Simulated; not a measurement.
Program: an electronic-structure code.

The input (input.yaml):

```yaml
accuracy: low
crystal:
  lattice:
    - [0.0, 4.61, 4.61]
    - [4.61, 0.0, 4.61]
    - [4.61, 4.61, 0.0]
  atoms:
    - { symbol: Li, position: [0.125, 0.125, 0.125] }
    - { symbol: Li, position: [0.375, 0.375, 0.375] }
    - { symbol: O, position: [0.0, 0.0, 0.0] }
    - { symbol: Li, position: [0.125, 0.125, 0.625] }
    - { symbol: Li, position: [0.375, 0.375, 0.875] }
    - { symbol: O, position: [0.0, 0.0, 0.5] }
    - { symbol: Li, position: [0.125, 0.625, 0.125] }
    - { symbol: Li, position: [0.375, 0.875, 0.375] }
    - { symbol: O, position: [0.0, 0.5, 0.0] }
    - { symbol: Li, position: [0.125, 0.625, 0.625] }
    - { symbol: Li, position: [0.375, 0.875, 0.875] }
    - { symbol: O, position: [0.0, 0.5, 0.5] }
    - { symbol: Li, position: [0.625, 0.125, 0.125] }
    - { symbol: Li, position: [0.875, 0.375, 0.375] }
    - { symbol: O, position: [0.5, 0.0, 0.0] }
    - { symbol: Li, position: [0.625, 0.125, 0.625] }
    - { symbol: Li, position: [0.875, 0.375, 0.875] }
    - { symbol: O, position: [0.5, 0.0, 0.5] }
    - { symbol: Li, position: [0.625, 0.625, 0.125] }
    - { symbol: Li, position: [0.875, 0.875, 0.375] }
    - { symbol: O, position: [0.5, 0.5, 0.0] }
    - { symbol: Li, position: [0.625, 0.625, 0.625] }
    - { symbol: Li, position: [0.875, 0.875, 0.875] }
    - { symbol: O, position: [0.5, 0.5, 0.5] }
basis:
  ecutwfc: 420.0
kpoints:
  mp_grid: { grid: [2, 2, 2] }
hamiltonian:
  xc: pbesol
scf:
  occupations: { method: fermi_dirac, width: 0.002 }
  lower_state_search: "off"
md:
  timestep: 1
  n_steps: 200
  ensemble: npt_langevin
  temperature: 1200.0
  initial_velocities: maxwell_boltzmann
  seed: 247911
  friction: 0.01
  pressure: 10.0
  fix_cell: [angles]
```

Run as:

```bash
$ dft run input.yaml --threads 1 --pin off --max-ram 3072MiB --backend cpu --events-out ev --progress --plain --runs-dir out
```

Problem. What happens?

Solution. The input was rejected before any iteration.

```
Error: invalid value for `md.fix_cell`: [angles] moves the lengths of a cell of three orthogonal vectors, or of a hexagonal pair and its axis, to one part in 10,000 — type the conventional cell (crystal.reduce_to_primitive: false), its vectors to more digits where they are rounded, or move the angles too (md.fix_cell: [])
```

Cost: the PBEsol dynamics run behind this (24 atoms in its input) lasted 0.15 s of wall time on one thread of Arm Neoverse V1. The host was shared, and the program was a development build.
